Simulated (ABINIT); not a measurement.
# BaSi2 (P-3m1) in ABINIT: single point with PBEsol

Aim: the single point of BaSi2 with PBEsol.

Everything below comes from runs of ABINIT 10.8.3 (patched build). Logs are shortened: lines on timing, memory, paths and dates and some standing lists are left out, and cuts for length are marked. The log counts tension as positive stress, the text compression.

## Step 1: Starting point

Symmetry: P-3m1, No. 164, trigonal system. The conventional cell has a = 4.062 Å, b = 4.062 Å, c = 5.409 Å, α = 90.00°, β = 90.00°, γ = 120.00°. Ba (site symmetry -3m) is surrounded by 6 Si at 3.33 Å. Around Si (site symmetry 3m) lie 3 Si at 2.45 Å.

The cell is a database's computed one.

## Step 2: Single point, PBEsol

The input, run.abi:

```
# Pseudopotentials
pp_dirpath "./"
pseudos "Ba.upf, Si.upf"

# Structure
acell 4.0620253061 4.0620253061 5.40910811 Angstrom
rprim
     1.0000000000     0.0000000000     0.0000000000
    -0.5000000000     0.8660254038     0.0000000000
     0.0000000000     0.0000000000     1.0000000000
ntypat 2
znucl 56 14
natom 3
typat 1 2 2
xred
     0.0000000000     0.0000000000     0.0000000000
     0.3333333333     0.6666666667     0.4357641500
     0.6666666667     0.3333333333     0.5642358500

# Plane-wave basis
ecut 18.0

# k points
kptopt 1
ngkpt 6 6 4
nshiftk 1
shiftk 0.0 0.0 0.0

# Exchange and correlation
ixc -116133

# Bands and occupations
nband 13
occopt 3
tsmear 0.05 eV

# SCF cycle
nstep 100
tolvrs 1.0e-10

# Output
iomode 3
prtwf 0
prtden 0
prteig 0
prtebands 0
```

Potentials or basis: PseudoDojo NC SR PBEsol v0.4.1 standard.

Run with:

```sh
abinit run.abi > log 2>&1
```

run.abo:

```text
.Version 10.8.3 of ABINIT
 Symmetries : space group P-3 m 1 (#164); Bravais hP (primitive hexag.)
================================================================================
 Values of the parameters that define the memory need of the present run
     intxc =       0    ionmov =       0      iscf =       7    lmnmax =       6
     lnmax =       6     mgfft =      40  mpssoang =       3    mqgrid =    3001
     natom =       3  nloc_mem =       1    nspden =       1   nspinor =       1
    nsppol =       1      nsym =      12    n1xccc =    2501    ntypat =       2
    occopt =       3   xclevel =       2
       mpw =        1928          nfft =       36000          nkpt =          24
================================================================================
================================================================================

--------------------------------------------------------------------------------
------------- Echo of variables that govern the present computation ------------
--------------------------------------------------------------------------------
 -outvars: echo values of preprocessed input variables --------
            acell      7.6761153450E+00  7.6761153450E+00  1.0221732913E+01 Bohr
              amu      1.37327000E+02  2.80855000E+01
             ecut      1.80000000E+01 Hartree
              ixc     -116133
         kptrlatt        6    0    0      0    6    0      0    0    4
          kptrlen      4.08869317E+01
            natom           3
            nband          13
            ngfft          30      30      40
             nkpt          24
            nstep         100
             nsym          12
           ntypat           2
           occopt           3
           prtden           0
        prtebands           0
           prteig           0
            prtwf           0
            rprim      1.0000000000E+00  0.0000000000E+00  0.0000000000E+00
                      -5.0000000000E-01  8.6602540380E-01  0.0000000000E+00
                       0.0000000000E+00  0.0000000000E+00  1.0000000000E+00
          spgroup         164
           tolvrs      1.00000000E-10
           tsmear      1.83746611E-03 Hartree
            typat      1  2  2
           xangst      0.0000000000E+00  0.0000000000E+00  0.0000000000E+00
                       5.3248076132E-16  2.3452114040E+00  2.3570953978E+00
                       2.0310126531E+00  1.1726057020E+00  3.0520127122E+00
            xcart      0.0000000000E+00  0.0000000000E+00  0.0000000000E+00
                       1.0062428062E-15  4.4318072609E+00  4.4542647545E+00
                       3.8380576725E+00  2.2159036304E+00  5.7674681588E+00
             xred      0.0000000000E+00  0.0000000000E+00  0.0000000000E+00
                       3.3333333333E-01  6.6666666667E-01  4.3576415000E-01
                       6.6666666667E-01  3.3333333333E-01  5.6423585000E-01
            znucl       56.00000   14.00000

================================================================================

 chkinp: Checking input parameters for consistency.

================================================================================
== DATASET  1 ==================================================================

--- !DatasetInfo
iteration_state: {dtset: 1, }
dimensions: {natom: 3, nkpt: 24, mband: 13, nsppol: 1, nspinor: 1, nspden: 1, mpw: 1928, }
cutoff_energies: {ecut:  18.0, pawecutdg:  -1.0, }
electrons: {nelect:   1.80000000E+01, charge:   0.00000000E+00, occopt:   3.00000000E+00, tsmear:   1.83746611E-03, }
meta: {optdriver: 0, ionmov: 0, optcell: 0, iscf: 7, paral_kgb: 0, }
...

 Real(R)+Recip(G) space primitive vectors, cartesian coordinates (Bohr,Bohr^-1):
 R(1)=  7.6761153  0.0000000  0.0000000  G(1)=  0.1302742  0.0752139  0.0000000
 R(2)= -3.8380577  6.6477109  0.0000000  G(2)=  0.0000000  0.1504277  0.0000000
 R(3)=  0.0000000  0.0000000 10.2217329  G(3)=  0.0000000  0.0000000  0.0978308
 Unit cell volume ucvol=  5.2160067E+02 bohr^3
 Angles (23,13,12)=  9.00000000E+01  9.00000000E+01  1.20000000E+02 degrees

 getcut: wavevector=  0.0000  0.0000  0.0000  ngfft=  30  30  40
         ecut(hartree)=     18.000   => boxcut(ratio)=   2.04786

--- Pseudopotential description ------------------------------------------------
- pspini: atom type   1  psp file is ./Ba.upf
12 -116133 2 -1 1936                          pspcod,pspxc,lmax,lloc,mmax
     nproj     2     2     2

- pspini: atom type   2  psp file is ./Si.upf
12 -116133 2 -1 1510                          pspcod,pspxc,lmax,lloc,mmax
     nproj     2     2     2

   7.57863982E+02                                ecore*ucvol(ha*bohr**3)
--------------------------------------------------------------------------------

================================================================================

--- !BeginCycle
iteration_state: {dtset: 1, }
solver: {iscf: 7, nstep: 100, nline: 4, wfoptalg: 0, }
tolerances: {tolvrs: 1.00E-10, }
...

     iter   Etot(hartree)      deltaE(h)  residm     vres2
 ETOT  1  -36.589173499487    -3.659E+01 2.434E-02 8.821E+00
 ETOT  2  -36.601250199036    -1.208E-02 3.215E-03 3.634E-01
 ETOT  3  -36.601340903705    -9.070E-05 5.354E-03 9.855E-03
 ETOT  4  -36.601342880314    -1.977E-06 1.535E-03 3.092E-04
 ETOT  5  -36.601342947658    -6.734E-08 6.708E-04 5.838E-06
 ETOT  6  -36.601342948776    -1.117E-09 3.053E-04 1.066E-07
 ETOT  7  -36.601342948796    -2.001E-11 1.226E-04 8.103E-10
 ETOT  8  -36.601342948795     3.340E-13 4.548E-05 2.540E-11

 At SCF step    8       vres2   =  2.54E-11 < tolvrs=  1.00E-10 =>converged.

 Cartesian components of stress tensor (hartree/bohr^3)
  sigma(1 1)=  6.28398657E-05  sigma(3 2)=  0.00000000E+00
  sigma(2 2)=  6.28398656E-05  sigma(3 1)=  0.00000000E+00
  sigma(3 3)=  1.23780954E-04  sigma(2 1)=  0.00000000E+00

--- !ResultsGS
iteration_state: {dtset: 1, }
comment   : Summary of ground state results
lattice_vectors:
- [  7.6761153,   0.0000000,   0.0000000, ]
- [ -3.8380577,   6.6477109,   0.0000000, ]
- [  0.0000000,   0.0000000,  10.2217329, ]
lattice_lengths: [   7.67612,    7.67612,   10.22173, ]
lattice_angles: [ 90.000,  90.000, 120.000, ] # degrees, (23, 13, 12)
lattice_volume:   5.2160067E+02
convergence: {deltae:  3.340E-13, res2:  2.540E-11, residm:  4.548E-05, diffor: null, }
etotal    :  -3.66013429E+01
entropy   :   0.00000000E+00
fermie    :   2.31354343E-01
cartesian_stress_tensor: # hartree/bohr^3
- [  6.28398657E-05,   0.00000000E+00,   0.00000000E+00, ]
- [  0.00000000E+00,   6.28398656E-05,   0.00000000E+00, ]
- [  0.00000000E+00,   0.00000000E+00,   1.23780954E-04, ]
pressure_GPa:  -2.4465E+00
xred      :
- [  0.0000E+00,   0.0000E+00,   0.0000E+00, Ba]
- [  3.3333E-01,   6.6667E-01,   4.3576E-01, Si]
- [  6.6667E-01,   3.3333E-01,   5.6424E-01, Si]
cartesian_forces: # hartree/bohr
- [  1.16927426E-28,  -9.45113131E-29,  -0.00000000E+00, ]
- [ -1.63698396E-28,   3.10537172E-28,   2.64322133E-03, ]
- [  4.67709703E-29,  -2.16025858E-28,  -2.64322133E-03, ]
force_length_stats: {min:   1.50347635E-28, max:   2.64322133E-03, mean:   1.76214755E-03, }
...

 Integrated electronic density in atomic spheres:
 ------------------------------------------------
 Atom  Sphere_radius  Integrated_density
    1        2.00000          5.24348438
    2        2.00000          1.67816833
    3        2.00000          1.67816833
================================================================================

 ----iterations are completed or convergence reached----

 Mean square residual over all n,k,spin=   79.181E-08; max=  45.483E-06
 reduced coordinates (array xred) for    3 atoms
       0.000000000000      0.000000000000      0.000000000000
       0.333333333333      0.666666666667      0.435764150000
       0.666666666667      0.333333333333      0.564235850000
 rms dE/dt=  1.2737E-02; max dE/dt=  2.7018E-02; dE/dt below (all hartree)
    1       0.000000000000      0.000000000000      0.000000000000
    2       0.000000000000     -0.000000000000     -0.027018302449
    3       0.000000000000      0.000000000000      0.027018302449

 cartesian coordinates (angstrom) at end:
    1      0.00000000000000     0.00000000000000     0.00000000000000
    2      0.00000000000000     2.34521140397405     2.35709539781226
    3      2.03101265305000     1.17260570198702     3.05201271218774

 cartesian forces (hartree/bohr) at end:
    1      0.00000000000000    -0.00000000000000    -0.00000000000000
    2     -0.00000000000000     0.00000000000000     0.00264322132829
    3      0.00000000000000    -0.00000000000000    -0.00264322132829
 frms,max,avg= 1.2460265E-03 2.6432213E-03   0.000E+00  0.000E+00  0.000E+00 h/b

 cartesian forces (eV/Angstrom) at end:
    1      0.00000000000000    -0.00000000000000    -0.00000000000000
    2     -0.00000000000000     0.00000000000000     0.13591990559056
    3      0.00000000000000    -0.00000000000000    -0.13591990559056
 frms,max,avg= 6.4073258E-02 1.3591991E-01   0.000E+00  0.000E+00  0.000E+00 e/A
 length scales=  7.676115345036  7.676115345036 10.221732913327 bohr
              =  4.062025306100  4.062025306100  5.409108110000 angstroms
 Fermi (or HOMO) energy (hartree) =   0.23135   Average Vxc (hartree)=  -0.35344
 Eigenvalues (hartree) for nkpt=  24  k points:
 kpt#   1, nband= 13, wtk=  0.00694, kpt=  0.0000  0.0000  0.0000 (reduced coord)
  -0.79082   -0.25565   -0.23275   -0.23275   -0.16475    0.12417    0.17224    0.17224
   0.18913    0.24611    0.31172    0.31172    0.35436
      occupation numbers for kpt#   1
   2.00000    2.00000    2.00000    2.00000    2.00000    2.00000    2.00000    2.00000
   2.00000    0.00065    0.00000    0.00000    0.00000
 prteigrs : prtvol=0 or 1, do not print more k-points.

--- !EnergyTerms
iteration_state     : {dtset: 1, }
comment             : Components of total free energy in Hartree
kinetic             :  9.55056350868106E+00
hartree             :  3.30951105155777E+00
xc                  : -9.71654363003830E+00
Ewald energy        : -3.11290349403914E+01
psp_core            :  1.45295820708190E+00
local_psp           : -1.47476116293130E+01
non_local_psp       :  4.67914048255396E+00
internal            : -3.66010169498680E+01
'-kT*entropy'       : -3.25998927272289E-04
total_energy        : -3.66013429487952E+01
total_energy_eV     : -9.95973280101280E+02
band_energy         : -2.34344432870295E+00
...

 Cartesian components of stress tensor (hartree/bohr^3)
  sigma(1 1)=  6.28398657E-05  sigma(3 2)=  0.00000000E+00
  sigma(2 2)=  6.28398656E-05  sigma(3 1)=  0.00000000E+00
  sigma(3 3)=  1.23780954E-04  sigma(2 1)=  0.00000000E+00

-Cartesian components of stress tensor (GPa)         [Pressure= -2.4465E+00 GPa]
- sigma(1 1)=  1.84881268E+00  sigma(3 2)=  0.00000000E+00
- sigma(2 2)=  1.84881268E+00  sigma(3 1)=  0.00000000E+00
- sigma(3 3)=  3.64176139E+00  sigma(2 1)=  0.00000000E+00

== END DATASET(S) ==============================================================
================================================================================

 -outvars: echo values of variables after computation  --------
            acell      7.6761153450E+00  7.6761153450E+00  1.0221732913E+01 Bohr
           etotal     -3.6601342949E+01
            fcart      1.1692742584E-28 -9.4511313093E-29 -0.0000000000E+00
                      -1.6369839617E-28  3.1053717159E-28  2.6432213283E-03
                       4.6770970335E-29 -2.1602585850E-28 -2.6432213283E-03
            rprim      1.0000000000E+00  0.0000000000E+00  0.0000000000E+00
                      -5.0000000000E-01  8.6602540380E-01  0.0000000000E+00
                       0.0000000000E+00  0.0000000000E+00  1.0000000000E+00
           strten      6.2839865678E-05  6.2839865575E-05  1.2378095386E-04
                       0.0000000000E+00  0.0000000000E+00  0.0000000000E+00
           xangst      0.0000000000E+00  0.0000000000E+00  0.0000000000E+00
                       5.3248076132E-16  2.3452114040E+00  2.3570953978E+00
                       2.0310126531E+00  1.1726057020E+00  3.0520127122E+00
             xred      0.0000000000E+00  0.0000000000E+00  0.0000000000E+00
                       3.3333333333E-01  6.6666666667E-01  4.3576415000E-01
                       6.6666666667E-01  3.3333333333E-01  5.6423585000E-01
 Calculation completed.
```

Wall time 25 s (1 thread of Intel Xeon at 2.70GHz, shared host); peak memory 0.07 GiB.

What came out:

| Property | Result |
| --- | --- |
| Free energy | -995.9733 eV |
| Pressure | -2.4 GPa |
| Largest force | 0.136 eV/Å |
| Band gap on the k mesh | none (metal or under the smearing width) |
| Valence electrons inside the program's atomic spheres | Ba 5.24; Si 1.68 |

Forces in eV/Å, atoms in the order of the input:
```
Ba   0.000  0.000  0.000
Si   0.000  0.000  0.136
Si   0.000  0.000 -0.136
```

Levels at points of the mesh, in eV from the Fermi level:
| k point | band 6 | band 7 | band 8 | band 9 | band 10 | band 11 | band 12 | band 13 |
| --- | --- | --- | --- | --- | --- | --- | --- | --- |
| (0.00, 0.00, 0.00) | -2.92 | -1.61 | -1.61 | -1.15 | 0.40 | 2.19 | 2.19 | 3.35 |
| (0.50, 0.00, 0.00) | -7.34 | -3.05 | -2.61 | -0.65 | -0.01 | 1.22 | 2.19 | 3.95 |
| (0.00, 0.00, 0.50) | -4.62 | -1.40 | -1.40 | 0.41 | 1.05 | 1.05 | 1.19 | 2.36 |
| (0.50, 0.00, 0.50) | -6.84 | -2.97 | -2.02 | -1.67 | 0.63 | 2.19 | 2.34 | 4.75 |

Caveat: the cutoff is short for stress, so the pressure is rough; this release of the barium file is off.
